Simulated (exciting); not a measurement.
Crystal: LiBr.

```
Br Li
1.0
     0.00000    2.75065    2.75065
     2.75065    0.00000    2.75065
     2.75065    2.75065    0.00000
Br Li
1 1
Direct
  0.50000 0.50000 0.50000
  0.00000 0.00000 0.00000
```

Base run:

* Program: exciting sodium
* Functional: PBE
* Potentials or basis: all-electron LAPW+lo, shipped species files, valence relativity zora
* rgkmax: 7.6
* k mesh: 8 × 8 × 8
* Occupations: gaussian, width 0.05 eV
* Spin: no spin polarisation

Its results: band gap on the k mesh 4.94 eV, direct.

Q: The run is repeated on the same cell with these changes: functional from PBE to BLYP. What comes out?

A: Band gap on the k mesh 5.09 eV, direct.

Caveats: this treatment of relativity tilts energy against volume in heavier elements, by up to 2 % in the volume.

Wall time of the runs with 2 atoms in the input: PBE single point, 1.7 min; BLYP single point, 2.2 min. They ran on one thread of Arm Neoverse V2. The times give a sense of scale, and aren't a controlled comparison. The hosts were shared with other jobs.
